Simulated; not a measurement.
# Al5C3N: gradients and densities at the nuclei, part 2 of 2

Wanted: quadrupolar parameters for every site of Al5C3N, with a sense of how robust they are. The cell is a computed entry of the Materials Project. Planned: a single point, then r2SCAN.

DFT, PBE, plane-wave PAW, default files, scalar-relativistic, as far as a step names no other.

## Step 3: Functional r2SCAN

File input.yaml:

```yaml
crystal:
  lattice:
    - [3.3087100373, 0.0, 0.0]
    - [-1.6543550187, 2.8654269461, 0.0]
    - [0.0, 0.0, 21.827615]
  atoms:
    - { symbol: Al, position: [0.0, 0.0, 0.659043] }
    - { symbol: Al, position: [0.3333333333, 0.6666666667, 0.044704] }
    - { symbol: Al, position: [0.3333333333, 0.6666666667, 0.26237] }
    - { symbol: Al, position: [0.6666666667, 0.3333333333, 0.952809] }
    - { symbol: Al, position: [0.6666666667, 0.3333333333, 0.544704] }
    - { symbol: Al, position: [0.0, 0.0, 0.847518] }
    - { symbol: Al, position: [0.0, 0.0, 0.159043] }
    - { symbol: Al, position: [0.3333333333, 0.6666666667, 0.452809] }
    - { symbol: Al, position: [0.6666666667, 0.3333333333, 0.76237] }
    - { symbol: Al, position: [0.0, 0.0, 0.347518] }
    - { symbol: C, position: [0.0, 0.0, 0.248856] }
    - { symbol: C, position: [0.3333333333, 0.6666666667, 0.365769] }
    - { symbol: C, position: [0.0, 0.0, 0.748856] }
    - { symbol: C, position: [0.0, 0.0, 0.50227] }
    - { symbol: C, position: [0.6666666667, 0.3333333333, 0.865769] }
    - { symbol: C, position: [0.0, 0.0, 0.00227] }
    - { symbol: "N", position: [0.3333333333, 0.6666666667, 0.12966] }
    - { symbol: "N", position: [0.6666666667, 0.3333333333, 0.62966] }
kpoints:
  mp_grid: { grid: [10, 10, 2] }
scf:
  occupations: { method: fermi_dirac, width: 0.02 }
hamiltonian:
  xc: r2scan
  pseudopotentials: { kind: paw }
output:
  forces: true
  stress: true
  populations: true
  efg:
    quadrupole_moments_barn: { Al: 0.1466, "N": 0.02044 }
    contact_densities: true
```

Launch:

```
dft run input.yaml --threads 1 --pin off --max-ram 2560MiB --backend cpu --events-out ev --progress --plain --runs-dir out
```

Output:

```text
Warning: RAYON_NUM_THREADS=1 ignored (pool sized by the plan → 1); use --threads N
Engine: dft, aarch64-unknown-linux-gnu
Pseudopotentials: kind: paw
Pseudopotential: Al, paw, valence charge 3, recommended cutoff 500 eV (meta_gga), Al.paw
Pseudopotential: C, paw, valence charge 4, recommended cutoff 500 eV (meta_gga), C.paw
Pseudopotential: N, paw, valence charge 5, recommended cutoff 500 eV (meta_gga), N.paw
Functional definition: r2SCAN
  parameter k0 = 0.174
  parameter k1 = 0.065
  parameter a1 = 4.9479
  exchange = r2scan_x(k0 = k0, k1 = k1, a1 = a1)
  correlation = r2scan_c
Crystal: 18 atoms, lattice volume = 206.945 Å³
Basis set: ecut = 500 eV, 5179 PW (Γ), exchange–correlation on 100×100×640 points (64 copies of the dense FFT grid, shifted against one another)
Bands: 50, of which v1, the nominal top of the filled ones, is band 32 counted from 1 (31 counted from 0)
Symmetry: 12 space group operations
Space group: P63mc (ITA 186), of the structure as read, at distance tolerance 5.9e-5 Å
k-points: 28 of 200
Non-local potential: Al, projectors of the file, l = 0: 2, l = 1: 2, l = 2: 1
Non-local potential: C, projectors of the file, l = 0: 2, l = 1: 2, l = 2: 1
Non-local potential: N, projectors of the file, l = 0: 2, l = 1: 2, l = 2: 1
PAW form: soft (Blöchl's): semilocal exchange-correlation on the pseudo side does not see the compensation charge
PAW frozen core: Al, regenerated for the run's functional (the file was generated under x = pbe(κ = 0.804, μ = 0.2195149727645171), c = pbe(β = 0.06672455060314922))
PAW frozen core: C, regenerated for the run's functional (the file was generated under x = pbe(κ = 0.804, μ = 0.2195149727645171), c = pbe(β = 0.06672455060314922))
PAW frozen core: N, regenerated for the run's functional (the file was generated under x = pbe(κ = 0.804, μ = 0.2195149727645171), c = pbe(β = 0.06672455060314922))
PAW one-centre angular grid: Al, 302 points (default); XC on 160 Gauss nodes
PAW one-centre angular grid: C, 302 points (default); XC on 239 of its mesh's 2573 points in the sphere
PAW one-centre angular grid: N, 302 points (default); XC on 160 Gauss nodes
Initial density: superposition of atomic densities (neutral atoms: chi_scale 0, normalization atom), corrected by the library's trained network
Initial wavefunctions: pseudopotential atomic-orbital guess
Functional: x = r2scan, c = r2scan; τ floored in thin density (d = 2e-4 eV/Å³)
SCF iter   1: F=—  HF=-7691.856147 eV  |F-HF|=—  |Δ(HF+E_count)|=         —  Δρ=6.65e-3  dr2=1.30e-1  dr2_τ=1.27e0  ethr=1.77e-3  ⟨swp⟩=6.4  Hψ=6770  notcnv=0  defer=118
preconditioner: auto → Resta (q_TF=auto, 2.244 Å⁻¹)  ε∞=4.1  [insulator: Δε(μ)=1.251 eV  Ē_g=11.669 eV  σ=0.020 eV  W_gap=1.00  n_scr=32 (ndim 8)  ℏωp=20.7 eV  f_vac=0.000  D(μ)=0.00/eV (n_scr^D=0)  ε∞_Penn≈4.1]
SCF iter   2: F=—  HF=-7692.339722 eV  |F-HF|=—  |Δ(HF+E_count)|=   4.84e-1  Δρ=4.77e-3  dr2=4.58e-2  dr2_τ=8.33e-4  ethr=2.04e-4  ⟨swp⟩=2.6  Hψ=2725  notcnv=0  defer=351
SCF iter   3: F=—  HF=-7692.336378 eV  |F-HF|=—  |Δ(HF+E_count)|=   3.34e-3  Δρ=8.87e-4  dr2=1.65e-3  dr2_τ=1.94e-4  ethr=7.16e-5  ⟨swp⟩=2.0  Hψ=1963  notcnv=0  defer=351
SCF iter   4: F=—  HF=-7692.336517 eV  |F-HF|=—  |Δ(HF+E_count)|=   1.39e-4  Δρ=3.08e-4  dr2=2.51e-4  dr2_τ=3.61e-5  ethr=2.58e-6  ⟨swp⟩=2.0  Hψ=1877  notcnv=0  defer=351
SCF iter   5: F=—  HF=-7692.336515 eV  |F-HF|=—  |Δ(HF+E_count)|=   1.82e-6  Δρ=1.07e-4  dr2=2.89e-5  dr2_τ=1.36e-6  ethr=3.92e-7  ⟨swp⟩=2.2  Hψ=1946  notcnv=0  defer=351
SCF iter   6: F=—  HF=-7692.336550 eV  |F-HF|=—  |Δ(HF+E_count)|=   3.45e-5  Δρ=4.79e-5  dr2=5.00e-6  dr2_τ=6.20e-7  ethr=4.52e-8  ⟨swp⟩=2.0  Hψ=1976  notcnv=0  defer=351
SCF iter   7: F=—  HF=-7692.336549 eV  |F-HF|=—  |Δ(HF+E_count)|=   3.42e-7  Δρ=9.63e-6  dr2=2.06e-7  dr2_τ=7.14e-9  ethr=7.81e-9  ⟨swp⟩=2.0  Hψ=1794  notcnv=0  defer=351
SCF iter   8: F=-7692.336549 eV  HF=-7692.336549 eV  |F-HF|=8.50e-9  |Δ(HF+E_count)|=   7.22e-8  Δρ=2.56e-6  dr2=1.69e-8  dr2_τ=2.10e-9  ethr=1.56e-10  ⟨swp⟩=13.5  Hψ=7622  notcnv=0
SCF 1 converged in 8 iterations: F = -7692.336549 eV  dr2 = 1.69e-8
SCF converged after 8 iterations
Free energy (F): -7692.336549 eV
Harris-Foulkes:  -7692.336549 eV  (|F-HF|=8.50e-9)
Internal energy: -7692.336549 eV  (E = F + TS)
E sigma→0 (E₀):  -7692.336549 eV
Fermi energy:    8.833367 eV
--- Per-component energies (eV) ---
  E_band       = 135.425414
  E_kinetic    = 1059.232019
  E_local      = -1137.076581  (includes V_loc(G=0)·N_el)
  E_nonlocal   = 339.901503
  E_hartree    = 416.802583
  E_xc         = -785.594979
  E_vxc        = -891.997629  (∫ρ·V_xc dr)
  E_paw        = -5593.359561  (= ΣΔE_a)
  E_vpaw       = -111.988716  (= ΣTr[D̂ρ^β])
  E_aug_tail   = 0.000057  (compensation charges beyond the density's cutoff)
  E_vtau       = 43.751064  (kinetic-family band-sum trace: ∫τ·v_τ [+ j·A + Jᵃ·Aᵃ] dr)
  E_ewald      = -1991.432738
  E_core_change = -0.808852  (= ΣΔE_core)
  E_smearing   = -0.000000  (= −TS)
  E_closure    = -0.000000  (closes the sum)
  Σ components = -7692.336549   (vs F -7692.336549, Δ=0.00e0)
--- Forces (eV/Å), atoms counted from 1 ---
  atom   1  Al    -0.00000000     0.00000000     0.07336282
  atom   2  Al    -0.00000000     0.00000000     0.05503181
  atom   3  Al    -0.00000000     0.00000000     0.08069808
  atom   4  Al     0.00000000    -0.00000000    -0.01663395
  atom   5  Al     0.00000000    -0.00000000     0.05503181
  atom   6  Al    -0.00000000     0.00000000    -0.05986370
  atom   7  Al     0.00000000    -0.00000000     0.07336282
  atom   8  Al    -0.00000000     0.00000000    -0.01663395
  atom   9  Al     0.00000000    -0.00000000     0.08069808
  atom  10  Al     0.00000000    -0.00000000    -0.05986370
  atom  11  C     -0.00000000     0.00000000    -0.02910180
  atom  12  C      0.00000000    -0.00000000     0.06068021
  atom  13  C      0.00000000    -0.00000000    -0.02910180
  atom  14  C     -0.00000000     0.00000000    -0.03404898
  atom  15  C     -0.00000000     0.00000000     0.06068021
  atom  16  C      0.00000000    -0.00000000    -0.03404898
  atom  17  N      0.00000000    -0.00000000    -0.12990821
  atom  18  N     -0.00000000     0.00000000    -0.12990821
  max |Σ_I F_I| component: 4.33e-4 eV/Å
--- Stress (GPa, compression-positive) ---
       -3.031567       0.000000      -0.000000
        0.000000      -3.031567      -0.000000
       -0.000000      -0.000000      -3.455250
  P = ⅓ Tr σ = -3.1728 GPa (-31.728 kbar)
--- PAW observables at the nuclei: V_zz in 10²¹ V/m², potentials from the cell's mean, atoms counted from 1 ---
  atom   1  Al V_zz =    -2.144893   η = 0.0000   by run symmetry: allowed   C_q = -7.6032 MHz
            electrostatic potential = -1229.225743 V   contact ρ = 10063.657504 e/Å³
  atom   2  Al V_zz =    -3.272569   η = 0.0000   by run symmetry: allowed   C_q = -11.6005 MHz
            electrostatic potential = -1228.747972 V   contact ρ = 10064.113378 e/Å³
  atom   3  Al V_zz =    +6.307812   η = 0.0000   by run symmetry: allowed   C_q = +22.3598 MHz
            electrostatic potential = -1231.472866 V   contact ρ = 10065.274052 e/Å³
  atom   4  Al V_zz =    -4.659118   η = 0.0000   by run symmetry: allowed   C_q = -16.5155 MHz
            electrostatic potential = -1228.901963 V   contact ρ = 10064.978198 e/Å³
  atom   5  Al V_zz =    -3.272569   η = 0.0000   by run symmetry: allowed   C_q = -11.6005 MHz
            electrostatic potential = -1228.747972 V   contact ρ = 10064.113378 e/Å³
  atom   6  Al V_zz =    +4.069349   η = 0.0000   by run symmetry: allowed   C_q = +14.4249 MHz
            electrostatic potential = -1231.382836 V   contact ρ = 10064.758347 e/Å³
  atom   7  Al V_zz =    -2.144893   η = 0.0000   by run symmetry: allowed   C_q = -7.6032 MHz
            electrostatic potential = -1229.225743 V   contact ρ = 10063.657504 e/Å³
  atom   8  Al V_zz =    -4.659118   η = 0.0000   by run symmetry: allowed   C_q = -16.5155 MHz
            electrostatic potential = -1228.901963 V   contact ρ = 10064.978198 e/Å³
  atom   9  Al V_zz =    +6.307812   η = 0.0000   by run symmetry: allowed   C_q = +22.3598 MHz
            electrostatic potential = -1231.472866 V   contact ρ = 10065.274052 e/Å³
  atom  10  Al V_zz =    +4.069349   η = 0.0000   by run symmetry: allowed   C_q = +14.4249 MHz
            electrostatic potential = -1231.382836 V   contact ρ = 10064.758347 e/Å³
  atom  11  C  V_zz =    +1.272545   η = 0.0000   by run symmetry: allowed
            electrostatic potential = -418.381476 V   contact ρ = 864.711538 e/Å³
  atom  12  C  V_zz =    +1.467835   η = 0.0000   by run symmetry: allowed
            electrostatic potential = -418.117094 V   contact ρ = 864.970487 e/Å³
  atom  13  C  V_zz =    +1.272545   η = 0.0000   by run symmetry: allowed
            electrostatic potential = -418.381476 V   contact ρ = 864.711538 e/Å³
  atom  14  C  V_zz =    -0.512612   η = 0.0000   by run symmetry: allowed
            electrostatic potential = -415.517124 V   contact ρ = 865.074204 e/Å³
  atom  15  C  V_zz =    +1.467835   η = 0.0000   by run symmetry: allowed
            electrostatic potential = -418.117094 V   contact ρ = 864.970487 e/Å³
  atom  16  C  V_zz =    -0.512612   η = 0.0000   by run symmetry: allowed
            electrostatic potential = -415.517124 V   contact ρ = 865.074204 e/Å³
  atom  17  N  V_zz =    -1.010664   η = 0.0000   by run symmetry: allowed   C_q = -0.4995 MHz
            electrostatic potential = -515.269812 V   contact ρ = 1409.991142 e/Å³
  atom  18  N  V_zz =    -1.010664   η = 0.0000   by run symmetry: allowed   C_q = -0.4995 MHz
            electrostatic potential = -515.269812 V   contact ρ = 1409.991142 e/Å³
--- Band table (eV; the first three rows and the last of 28) ---
  k-point 0: bands = ["-8.5578", "-8.5560", "-6.4047", "-6.3610", "-5.3660", "-5.2541", "-3.6637", "-3.5310", "0.5273", "1.4419", "1.5015", "3.4582", "3.5381", "5.3585", "5.3586", "5.3586", "5.3589", "5.3589", "6.3414", "6.4838", "6.4838", "6.4859", "6.4859", "7.2964", "7.5384", "7.5384", "7.5440", "7.5440", "8.2370", "8.2370", "8.2412", "8.2412", "10.5683", "11.0600", "11.7202", "11.7535", "13.3602", "13.7403", "14.0244", "14.0244", "14.0354", "14.0354", "14.5834", "14.6759", "15.5311", "15.8790", "15.9785", "16.1056", "16.6264", "16.6264"]
  k-point 1: bands = ["-8.5569", "-8.5569", "-6.3836", "-6.3836", "-5.3106", "-5.3106", "-3.5966", "-3.5966", "0.7871", "0.7871", "2.4163", "2.4163", "4.6089", "4.6089", "5.3587", "5.3587", "5.3587", "5.3587", "6.4849", "6.4849", "6.4849", "6.4849", "6.9117", "6.9117", "7.5412", "7.5412", "7.5412", "7.5412", "8.2391", "8.2391", "8.2391", "8.2391", "10.8091", "10.8091", "11.7424", "11.7424", "13.5520", "13.5520", "14.0299", "14.0299", "14.0299", "14.0299", "14.6267", "14.6267", "15.7021", "15.7021", "16.0440", "16.0440", "16.6919", "16.6919"]
  k-point 2: bands = ["-8.4685", "-8.4670", "-6.2592", "-6.2180", "-5.2264", "-5.1202", "-3.5481", "-3.4238", "0.6773", "1.5542", "1.6097", "3.4412", "3.5427", "4.7746", "4.9796", "5.2509", "5.2516", "5.3476", "5.6332", "5.6947", "6.2802", "6.2846", "6.3174", "6.8482", "7.1579", "7.3565", "7.3601", "7.3665", "7.6870", "7.7630", "8.1741", "8.1811", "11.0492", "11.3828", "12.2205", "12.2665", "13.3437", "13.4264", "13.7158", "14.1286", "14.5017", "14.5192", "14.7117", "14.8561", "15.2054", "15.4728", "15.7007", "16.0043", "16.1690", "16.3304"]
  k-point 27: bands = ["-7.3290", "-7.3290", "-3.5944", "-3.5944", "-2.6907", "-2.6907", "-2.3414", "-2.3414", "0.8084", "0.8084", "1.5297", "1.5297", "1.8854", "1.8854", "2.6439", "2.6439", "2.7794", "2.7794", "3.2346", "3.2346", "3.7666", "3.7666", "4.0553", "4.0553", "5.0538", "5.0538", "5.3422", "5.3422", "6.1787", "6.1787", "6.5239", "6.5239", "10.7845", "10.7845", "11.3753", "11.3753", "13.0335", "13.0335", "13.2640", "13.2640", "14.2363", "14.2363", "14.9381", "14.9381", "15.1219", "15.1219", "15.5190", "15.5190", "16.1090", "16.1090"]
--- Löwdin populations: 18 sites ---
  site symbol       q [e]
     0     Al      1.9147
     1     Al      2.0420
     2     Al      1.9875
     3     Al      2.0736
     4     Al      2.0420
     5     Al      2.0094
     6     Al      1.9147
     7     Al      2.0736
     8     Al      1.9875
     9     Al      2.0094
    10      C      5.2695
    11      C      5.2399
    12      C      5.2695
    13      C      5.1311
    14      C      5.2399
    15      C      5.1311
    16      N      6.0205
    17      N      6.0205
  spilling = 0.009744 (of n_electrons = 64.000000)
```

It took 73 s on 1 thread of Arm Neoverse V1, shared host; peak memory 0.86 GiB.

State: gap on the mesh 1.16 eV, largest force 0.130 eV/Å, pressure -3.2 GPa.

Beside the values of step 2 (V_zz in 10²¹ V/m²):

```
site   atoms  V_zz, PBE  V_zz, r2SCAN  η, PBE  η, r2SCAN
 Al1    1, 7      -2.14         -2.14    0.00       0.00
 Al2    2, 5      -3.29         -3.27    0.00       0.00
 Al3    3, 9       6.34          6.31    0.00       0.00
 Al4    4, 8      -4.59         -4.66    0.00       0.00
 Al6   6, 10       4.11          4.07    0.00       0.00
 C11  11, 13       1.24          1.27    0.00       0.00
 C12  12, 15       1.45          1.47    0.00       0.00
 C14  14, 16      -0.45         -0.51    0.00       0.00
   N  17, 18      -0.91         -1.01    0.00       0.00
```

The sizes of the gradients above 0.15 moved by 1.1 % in the median, 13 % at the site that moves most (small gradients counted from 0.15; C14, -0.45 to -0.51). The cutoff follows the datasets, from 420 to 500 eV.

## Step 4: Simulated spectra, from step 2

²⁷Al (I = 5/2, Q = 146.6 mb) at 28.2 T, Larmor frequency 313.1 MHz. Second-order quadrupolar shifts of the central transition; chemical shifts are not computed, so all sites share one zero.

```csv
site,count,C_Q (MHz),η,ν_Q (MHz),δ_QIS (ppm)
Al1,2,-7.58,0.00,1.14,-3.5
Al2,2,-11.6,0.00,1.75,-8.3
Al3,2,22.5,0.00,3.37,-30.9
Al4,2,-16.3,0.00,2.44,-16.2
Al6,2,14.6,0.00,2.19,-13.0
```

²⁷Al central transition, under fast magic-angle spinning:

(kHz, intensity): (-25.0, 0), (-23.5, 1), (-22.0, 1), (-20.5, 1), (-19.0, 1), (-17.5, 1), (-15.9, 4), (-14.4, 13), (-12.9, 9), (-11.4, 9), (-9.9, 10), (-8.4, 20), (-6.8, 37), (-5.3, 48), (-3.8, 75), (-2.3, 100), (-0.8, 95), (0.7, 2)

## Step 5: Results

What follows sums up all 2 parts.

```
                                 quantity                                                                                                           value
                           state (step 2)                                             gap on the mesh 0.85 eV, largest force 0.041 eV/Å, pressure 0.1 GPa
         V_zz by site, step 2 (10²¹ V/m²)                                                       Al3 6.34, C12 1.45, N -0.91 (the largest of each element)
              largest C_Q in size, step 2                                                                                           22.5 MHz, ²⁷Al at Al3
step 3 (functional r2SCAN) against step 2  1.1 % in the median, 13 % at the site that moves most (small gradients counted from 0.15; C14, -0.45 to -0.51)
```

Site Al3 (4 C at 1.93–2.26 Å; also 1 N at 2.90 Å) carries the largest gradient. With so small a gap the gradients can converge slowly in k; no denser mesh was tried here. Between PBE and r2SCAN the gradients differ by up to 13 % at the worst site (1.1 % in the median). At 28.2 T the ²⁷Al line of the largest coupling listed spans about 21 kHz under magic-angle spinning and 50 kHz static, from the quadrupolar part alone (no shift anisotropy). With a gap of 0.8 eV on this mesh, small gradients can still move by 0.1 × 10²¹ V/m² or more as the k-mesh gets denser.

These are semilocal Kohn-Sham gaps, which aren't the measured quantity. Such gaps usually fall short of the measured ones.
